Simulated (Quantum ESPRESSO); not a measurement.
The system is HfB.

```
CELL_PARAMETERS angstrom
0.00000 -2.31000 -2.31000
-2.31000 0.00000 -2.31000
2.31000 2.31000 -4.62000
ATOMIC_POSITIONS crystal
Hf 0.85381 0.66326 0.68696
Hf 0.14619 0.33674 0.31304
B 0.38148 0.53935 0.46734
B 0.11852 0.96065 0.03266
```

| Item | Value |
| --- | --- |
| Program | Quantum ESPRESSO 7.5 |
| Task | relaxation of the atoms |
| Functional | PBE |
| Dispersion | D2 |
| Potentials or basis | GBRV 1.5 PBEsol |
| Cutoff | 612 eV |
| Density cutoff | 4898 eV |
| k mesh | 4 × 4 × 2 |
| Occupations | gaussian, width 0.2 eV |
| Spin | no spin polarisation |

At the start: volume 12.33 Å³/atom.

Where does the relaxation end?

Over 11 steps the energy falls by 2190.8 meV/atom; space group Fm-3m (No. 225, to 0.05 Å).

The path:
| step | energy change (eV) | largest force (eV/Å) |
| --- | --- | --- |
| 1 | 0.0000 | 19.7701 |
| 2 | -6.0685 | 6.4959 |
| 3 | -7.5644 | 3.9139 |
| 4 | -8.4402 | 1.8709 |
| 5 | -8.6288 | 1.6341 |
| 6 | -8.6988 | 1.0751 |
| 7 | -8.7519 | 0.4393 |
| 8 | -8.7624 | 0.0976 |
| 9 | -8.7629 | 0.0474 |
| 10 | -8.7630 | 0.0293 |
| 11 | -8.7631 | 0.0167 |

Final structure:
```
Hf B
1.0
     3.26683    0.00000    0.00000
     1.63342    2.82916    0.00000
     1.63342    0.94305    5.33472
Hf B
2 2
Direct
  0.75023 0.75002 0.74994
  0.24977 0.24984 0.25009
  0.50009 0.50008 0.49993
  0.99990 0.00006 0.00004
```

Caveat: the k mesh is coarse (spacing up to 0.59 Å⁻¹), so the values aren't converged; the potentials were made for another functional, which shifts forces and pressure; pairwise dispersion overbinds metals, which lowers pressure and volume.

The PBE+D2 relaxation behind this (4 atoms in its input) needed 6.4 min of wall time on one thread of Intel Xeon Platinum 8488C (Sapphire Rapids). The host was shared with other jobs.
